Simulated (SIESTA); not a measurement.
# BaO2 under changes of volume

One of the cells (16.328 Å³/atom); the others are scaled copies at fixed shape and fractional positions:

```
CELL_PARAMETERS angstrom
-1.90080 1.90080 3.38930
1.90080 -1.90080 3.38930
1.90080 1.90080 -3.38930
ATOMIC_POSITIONS crystal
Ba 0.00000 0.00000 0.00000
O 0.60930 0.60930 0.00000
O 0.39070 0.39070 0.00000
```

```yaml
Program: SIESTA 5.4.2
Functional: LDA
Potentials_or_basis: PseudoDojo 0.4 standard (LDA files)
Basis: DZP (energy shift 0.003 Ry; two zetas on semicore shells; d shell added on Ba)
Grid_cutoff: 800 Ry
Energy_shift: 0.003 Ry
k_mesh: 10 × 10 × 10
Occupations: fermi-dirac, width 0.05 eV
Spin: no spin polarisation
```

```csv
volume (Å³/atom),energy over the lowest point (meV/atom),pressure (GPa),gap on the mesh (eV),largest force (eV/Å)
15.348,4.33,3.4,1.75,0.448
15.674,0.00,0.9,1.79,0.234
16.001,0.35,-1.2,1.83,0.034
16.328,?,?,?,?
16.654,13.05,-4.9,1.90,0.328
16.981,24.54,-6.4,1.94,0.493
17.307,38.95,-7.7,1.97,0.648
```

Q: What does the run at 16.328 Å³/atom give?

A: Energy over the lowest point 4.85 meV/atom; pressure -3.1 GPa; gap on the mesh 1.87 eV; largest force 0.153 eV/Å.

Worked out: A Birch-Murnaghan fit of order 3 (a polynomial in V^(-2/3)) to the other rows has its minimum at 15.81 Å³/atom with B0 = V·E''(V) = 106 GPa and B' = 4.7 at fixed shape and positions, which overstates the stiffness. It gives 4.86 meV/atom at 16.328 Å³/atom, against the run's 4.85, and -dE/dV = -3.2 GPa, against -3.1. A straight line through the other rows of the gap, of slope 1.84 eV per unit of ln V (its deformation potential), gives 1.87 eV, against the run's 1.87.

Energies are extrapolated to zero smearing.

Caveats: this set's barium file shifts pressures by up to 1 GPa against other sets; spin-orbit coupling is left out, which moves the levels of the heavy elements; the basis of atomic orbitals isn't converged, which shifts pressures, moduli and gaps.

A mesh can miss the band edges.

Cost: 7 timed runs behind this (LDA single point; inputs of 3 atoms) took 2.6 to 2.8 min of wall time each (median 2.7 min), on one thread of Intel Xeon at 2.5 GHz (Skylake/Cascade Lake). Launch command of the longest: `siesta BaO2.fdf > BaO2.out 2>&1`. The hosts were shared with other jobs.
